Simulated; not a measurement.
# Calculated ⁸⁷Sr NMR of the central transition for SrLiGaF6

Cell: a computed structure from the Materials Project (it need not be an observed phase).

```cif
data_SrLiGaF6
_symmetry_space_group_name_H-M 'P-31c'
_symmetry_Int_Tables_number 163
_cell_length_a 5.2319
_cell_length_b 5.2319
_cell_length_c 10.4680
_cell_angle_alpha 90.000
_cell_angle_beta 90.000
_cell_angle_gamma 120.000
loop_
_atom_site_label
_atom_site_type_symbol
_atom_site_symmetry_multiplicity
_atom_site_Wyckoff_symbol
_atom_site_fract_x
_atom_site_fract_y
_atom_site_fract_z
Li Li 2 d 0.3333 0.6667 0.7500
Sr Sr 2 b 0.0000 0.0000 0.5000
Ga Ga 2 c 0.6667 0.3333 0.7500
F F 12 i 0.6411 0.0189 0.6453
```

One atom of each set is listed.

Computed with an electronic-structure code: DFT, PBE, plane waves and PAW, scalar-relativistic, 420 eV cutoff, Γ-centred 5×5×3 k-points, Fermi–Dirac smearing 0.02 eV.

⁸⁷Sr has I = 9/2 and Q = 305.0 mb (Pyykkö 2018); at 18.8 T its Larmor frequency is ν₀ = 34.8 MHz. Only the quadrupole interaction is simulated: positions count from each site's isotropic chemical shift, and J coupling is left out, as are shift anisotropy and dipolar coupling, which fast spinning averages.

**Question.** Simulate the second-order pattern (fast magic-angle spinning, Gaussian broadening 2 kHz) of site Sr (6 F at 2.46 Å).

**Answer.** The calculation gives C_Q = -22.8 MHz and η = 0.00, so ν_Q = 0.948 MHz and the centre of gravity lies at -594 ppm (-20.7 kHz).

offset (kHz), height and a bar:
```
   -53.72          0 
   -52.14          1 
   -50.56          4 #
   -48.98          5 #
   -47.40          5 ##
   -45.81          5 ##
   -44.23          5 ##
   -42.65          5 ##
   -41.07          6 ##
   -39.49          6 ##
   -37.90          6 ##
   -36.32          6 ##
   -34.74          8 ##
   -33.16         36 ###########
   -31.58         79 ########################
   -29.99         59 ##################
   -28.41         46 ##############
   -26.83         41 ############
   -25.25         38 ###########
   -23.67         37 ###########
   -22.08         36 ###########
   -20.50         36 ###########
   -18.92         37 ###########
   -17.34         38 ###########
   -15.76         40 ############
   -14.17         43 #############
   -12.59         47 ##############
   -11.01         56 #################
    -9.43         79 ########################
    -7.85        100 ##############################
    -6.26         29 #########
    -4.68          1
```

An axis of threefold or higher order runs through Sr, so V_zz lies along it and η is zero.

Without spin–orbit coupling (the program notes it for Sr) the gradients can shift by some per cent, and by up to a factor of two, as the program warns.

The run behind this (18 atoms in its input) took 26 s of wall time on one thread of Intel Xeon Platinum 8259CL (Skylake/Cascade Lake), with a peak memory of 0.69 GiB. Command: `dft run input.yaml --threads 1 --pin off --max-ram 2560MiB --backend cpu --events-out ev --progress --plain --runs-dir out`. The host was shared, and the program was a development build.
